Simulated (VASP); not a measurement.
# NbInO4 (P2/c) in VASP: further runs, part 2 of 2

VASP 6.6.1. The steps go on from the part before.

## 4. Single point, LDA

INCAR reads:

```
  PREC = Normal
  ENCUT = 460
  EDIFF = 1E-4
  ISMEAR = 0
  SIGMA = 0.05
  LREAL = Auto
  LASPH = True
  NELM = 100
  ALGO = Normal
  ISIF = 2
  LWAVE = False
  LCHARG = False
  GGA = CA
  ADDGRID = False
```

KPOINTS reads:

```
regular mesh
0
Gamma
  4 4 4
```

POSCAR reads:

```
NbInO4
1.0
    4.8355000000      0.0000000000      0.0000000000
    0.0000000000      5.7709000000      0.0000000000
   -0.1014445258      0.0000000000      5.1429996119
In Nb O
2 2 8
Direct
    0.5000000000      0.3175000000      0.7500000000
    0.5000000000      0.6825000000      0.2500000000
    0.0000000000      0.8221000000      0.7500000000
    0.0000000000      0.1779000000      0.2500000000
    0.2170000000      0.1020000000      0.9380000000
    0.7830000000      0.1020000000      0.5620000000
    0.7830000000      0.8980000000      0.0620000000
    0.2170000000      0.8980000000      0.4380000000
    0.2600000000      0.3820000000      0.4010000000
    0.7400000000      0.3820000000      0.0990000000
    0.7400000000      0.6180000000      0.5990000000
    0.2600000000      0.6180000000      0.9010000000
```

Potentials or basis: VASP PAW LDA potentials, release 64 (In_d, Nb_sv, O).

Run with:

```
cat potpaw_LDA.64/In_d/POTCAR potpaw_LDA.64/Nb_sv/POTCAR potpaw_LDA.64/O/POTCAR > POTCAR
mpirun -np 1 vasp_std > vasp.out
```

OUTCAR:

```text
PREC = Normal
   ENCUT = 460
   EDIFF = 1E-4
   ISMEAR = 0
   LREAL = Auto
   LASPH = True
   NELM = 100
   ISIF = 2
   GGA = CA

 Found     30 irreducible k-points:

 Following reciprocal coordinates:
            Coordinates               Weight
  0.000000  0.000000  0.000000      1.000000
  0.250000  0.000000 -0.000000      2.000000
  0.500000  0.000000 -0.000000      1.000000
  0.000000  0.250000  0.000000      2.000000
  0.250000  0.250000 -0.000000      4.000000
[... 463 lines left out ...]
  external PRESSURE =     -48.8624517 kB  Pullay stress =       0.0000000 kB

 VOLUME and BASIS-vectors are now :
 -----------------------------------------------------------------------------
  energy-cutoff  :      460.00
  volume of cell :      143.52
      direct lattice vectors                 reciprocal lattice vectors
     4.835500000  0.000000000  0.000000000     0.206803847  0.000000000  0.004079160
     0.000000000  5.770900000  0.000000000     0.000000000  0.173283197  0.000000000
    -0.101444526  0.000000000  5.142999612     0.000000000  0.000000000  0.194439058

 POSITION                                       TOTAL-FORCE (eV/Angst)
 -----------------------------------------------------------------------------------
      2.34167      1.83226      3.85725        -0.000000      0.148532     -0.000000
      2.39239      3.93864      1.28575         0.000000     -0.148532     -0.000000
     -0.07608      4.74426      3.85725        -0.000000      0.200894     -0.000000
     -0.02536      1.02664      1.28575        -0.000000     -0.200894     -0.000000
      0.95415      0.58863      4.82413        -0.323463     -0.089421      0.125238
      3.72918      0.58863      2.89037         0.323463     -0.089421     -0.125238
      3.77991      5.18227      0.31887         0.323463      0.089421     -0.125238
      1.00487      5.18227      2.25263        -0.323463      0.089421      0.125238
      1.21655      2.20448      2.06234        -0.039818     -0.064934     -0.018444
      3.56823      2.20448      0.50916         0.039818     -0.064934      0.018444
      3.51750      3.56642      3.08066         0.039818      0.064934      0.018444
      1.16583      3.56642      4.63384        -0.039818      0.064934     -0.018444
 -----------------------------------------------------------------------------------
    total drift:                                0.000000      0.000000      0.000000

  FREE ENERGIE OF THE ION-ELECTRON SYSTEM (eV)
  ---------------------------------------------------
  free  energy   TOTEN  =      -102.6199076353 eV

  energy  without entropy=     -102.6199076353  energy(sigma->0) =     -102.61990764
```

Wall time 94 s (1 thread of Intel Xeon 6975P-C (Granite Rapids), shared host); peak memory 0.23 GiB.

These settings aren't checked as converged: the numbers below hold their error.

What came out:

```yaml
Free_energy: -102.6199 eV
Pressure: -4.9 GPa
Largest_force: 0.358 eV/Å
Band_gap_on_the_k_mesh: 3.24 eV, indirect (least direct gap 3.36 eV)
```

Caveat: the cutoff is under 1.25 times the usual one of these potentials, so pressure, stress and relaxed cells hold a basis-set (Pulay) error; spin-orbit coupling is left out, which moves the levels of the heavy elements.

## 5. Single point, LDA

INCAR reads:

```
  PREC = Accurate
  ENCUT = 400
  EDIFF = 1E-7
  ISMEAR = 0
  SIGMA = 0.05
  LREAL = False
  LASPH = True
  NELM = 100
  ALGO = Normal
  ISIF = 2
  LWAVE = False
  LCHARG = False
  GGA = CA
  ADDGRID = False
```

KPOINTS reads:

```
regular mesh
0
Gamma
  5 4 5
```

POSCAR is that of step 4.

Run with:

```
cat potpaw_LDA.64/In_d/POTCAR potpaw_LDA.64/Nb_sv/POTCAR potpaw_LDA.64/O/POTCAR > POTCAR
mpirun -np 1 vasp_std > vasp.out
```

Wall time 2.8 min (1 thread of Intel Xeon 6975P-C (Granite Rapids), shared host); peak memory 0.28 GiB.

The run converged, but some of its settings lie outside the range that counts as converged, so its numbers aren't taken as properties of the crystal.

Results:

```yaml
Free_energy: -102.7366 eV
Largest_force: 0.359 eV/Å
Band_gap_on_the_k_mesh: 3.29 eV, indirect (least direct gap 3.37 eV)
```

Caveat: the cutoff is under 1.25 times the usual one of these potentials, so pressure, stress and relaxed cells hold a basis-set (Pulay) error; spin-orbit coupling is left out, which moves the levels of the heavy elements; an odd mesh through Γ misses points on the zone boundary, where band edges often lie.

## 6. Single point, LDA

INCAR: that of step 5 with these lines changed.

```diff
@@ -1,3 +1,3 @@
   PREC = Accurate
-  ENCUT = 400
+  ENCUT = 460
   EDIFF = 1E-7
```

KPOINTS is that of step 5.

POSCAR is that of step 5.

Potentials or basis: VASP PAW LDA potentials, release 64 (In_d, Nb_sv, O).

Run with:

```
cat potpaw_LDA.64/In_d/POTCAR potpaw_LDA.64/Nb_sv/POTCAR potpaw_LDA.64/O/POTCAR > POTCAR
mpirun -np 1 vasp_std > vasp.out
```

It took 3.6 min on 1 thread of Intel Xeon 6975P-C (Granite Rapids), shared host; peak memory 0.34 GiB.

These settings aren't checked as converged: the numbers below hold their error.

What came out:

```yaml
Free_energy: -102.6095 eV
Pressure: -4.8 GPa
Largest_force: 0.357 eV/Å
Band_gap_on_the_k_mesh: 3.28 eV, indirect (least direct gap 3.36 eV)
```

Caveat: the cutoff is under 1.25 times the usual one of these potentials, so pressure, stress and relaxed cells hold a basis-set (Pulay) error; spin-orbit coupling is left out, which moves the levels of the heavy elements; an odd mesh through Γ misses points on the zone boundary, where band edges often lie.
